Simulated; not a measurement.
## VO2, space group Pnma: a conversion between chain and input file, step by step

Computed with the Python package of the program (0.2.0).

The script reads `vo2.yaml`:
```yaml
crystal:
  lattice:
    - [9.39, 0.0, 0.0]
    - [0.0, 2.93, 0.0]
    - [0.0, 0.0, 4.89]
  atoms:
    - { symbol: V, position: [0.143, 0.25, 0.088], spin: 1.5 }
    - { symbol: V, position: [0.857, 0.75, 0.912], spin: 1.5 }
    - { symbol: V, position: [0.357, 0.75, 0.588], spin: 1.5 }
    - { symbol: V, position: [0.643, 0.25, 0.412], spin: 1.5 }
    - { symbol: O, position: [0.765, 0.25, 0.106] }
    - { symbol: O, position: [0.235, 0.75, 0.894] }
    - { symbol: O, position: [0.735, 0.75, 0.606] }
    - { symbol: O, position: [0.265, 0.25, 0.394] }
    - { symbol: O, position: [0.987, 0.25, 0.773] }
    - { symbol: O, position: [0.013, 0.75, 0.227] }
    - { symbol: O, position: [0.513, 0.75, 0.273] }
    - { symbol: O, position: [0.487, 0.25, 0.727] }
magnetization:
  spin_polarized: true
kpoints:
  mp_grid: { grid: [3, 8, 5] }
hamiltonian:
  xc: pbesol
scf:
  occupations: { method: gaussian, width: 0.1 }
  convergence: { dr2_threshold: 1.0e-09 }
output:
  stress: true
  eigenvalues: true
md:
  timestep: 1.0
  n_steps: 500
  ensemble: nvt_langevin
  temperature: 300.0
```

At the Python prompt:
```pycon
>>> import dft as az
>>> model = az.Calculation.from_yaml("vo2.yaml")
>>> print(model.to_python())
(
    az.Lattice.of(((9.39, 0.0, 0.0), (0.0, 2.93, 0.0), (0.0, 0.0, 4.89)))
    .atom("V", (0.143, 0.25, 0.088), moment=1.5)
    .atom("V", (0.857, 0.75, 0.912), moment=1.5)
    .atom("V", (0.357, 0.75, 0.588), moment=1.5)
    .atom("V", (0.643, 0.25, 0.412), moment=1.5)
    .atom("O", (0.765, 0.25, 0.106))
    .atom("O", (0.235, 0.75, 0.894))
    .atom("O", (0.735, 0.75, 0.606))
    .atom("O", (0.265, 0.25, 0.394))
    .atom("O", (0.987, 0.25, 0.773))
    .atom("O", (0.013, 0.75, 0.227))
    .atom("O", (0.513, 0.75, 0.273))
    .atom("O", (0.487, 0.25, 0.727))
    .calculation()
    .kpoints(3, 8, 5)
    .functional("pbesol")
    .spin("collinear")
    .scf(tolerance=1e-09)
    .occupations(method="gaussian", width=0.1)
    .md(timestep=1.0, steps=500, ensemble="nvt_langevin", temperature=300.0)
    .stress()
    .band_table(publish=True)
)
```

The input is only written out: it wasn't run, and its settings aren't tested.

Time and hardware: the run behind this (12 atoms in its input) took 0.3 s (wall time) on one thread of Arm Neoverse V2. The host was shared with other jobs. The program was a development build.
